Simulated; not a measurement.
Input and command of a calculation (plane waves; scalar-relativistic PAW potentials unless the input names others):

```yaml
crystal:
  lattice:
    - [4.2775887292, 0.0, 0.0]
    - [0.0, 4.2547036733, 0.0]
    - [0.0, 0.0, 2.8198911674]
  atoms:
    - { symbol: Co, position: [0.7450585126, 0.645378211, 0.0] }
    - { symbol: Co, position: [0.2450585126, 0.854621789, 0.5] }
    - { symbol: Co, position: [0.2549414874, 0.354621789, 0.0] }
    - { symbol: Co, position: [0.7549414874, 0.145378211, 0.5] }
    - { symbol: C, position: [0.0, 0.0, 0.0] }
    - { symbol: C, position: [0.5, 0.5, 0.5] }
basis:
  ecutwfc: 420
kpoints:
  mp_grid: { grid: [8, 8, 12] }
hamiltonian:
  xc: lda
scf:
  occupations: { method: gaussian, width: 0.1 }
  max_iter: many
output:
  forces: true
  eigenvalues: true
  stress: true
```

```bash
dft run input.yaml --threads 1 --pin off --max-ram 2560MiB --backend cpu --events-out ev --progress --plain --runs-dir out
```

Will this input run?

The program refuses it, because of a value of the wrong type (scf.max_iter: not typed → "many"). Without that key it is accepted.

Abridged log:
```
Error: YAML parse error: error: line 21 column 13: invalid u64
  --> <input>:21:13
   |
19 | scf:
20 |   occupations: { method: gaussian, width: 0.1 }
21 |   max_iter: many
   |             ^ invalid u64
22 | output:
23 |   forces: true
   |
```